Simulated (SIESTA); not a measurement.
CdPt in SIESTA: the effect of basis

Slab: CdPt, a slab with vacuum.

```xyz
6
Lattice="2.9855 0.0000 0.0000 0.0000 2.9855 0.0000 0.0000 0.0000 24.6151" Properties=species:S:1:pos:R:3 pbc="T T T"
Pt    1.4927    1.4927    7.5000
Cd    0.0000    0.0000    9.4230
Pt    1.4927    1.4927   11.3461
Cd    0.0000    0.0000   13.2691
Pt    1.4927    1.4927   15.1921
Cd    0.0000    0.0000   17.1151
```

Alike in all runs:

```yaml
Program: SIESTA 5.4.2
Task: single point
Functional: PBE
Potentials_or_basis: PseudoDojo 0.4 standard (PBE files)
Grid_cutoff: 800 Ry
Energy_shift: 0.003 Ry
k_mesh: 6 × 6 × 1
Occupations: fermi-dirac, width 0.05 eV
Spin: no spin polarisation
```

| basis | largest force (eV/Å) |
| --- | --- |
| SZP | 0.53 |
| DZP | 0.50 |
| DZDP | 0.52 |
| TZP | 0.54 |
| TZDP | ? |

What does the run with basis TZDP give?

Largest force 0.56 eV/Å.

Run times: 5 timed runs behind this (PBE single point; inputs of 6 atoms) needed 75 s to 3.4 min of wall time each (median 2.4 min), on one thread of Arm Neoverse V2. Launch command of the longest: `siesta < CdPt.fdf > CdPt.out 2>&1`. The hosts were shared, so the times are rough.
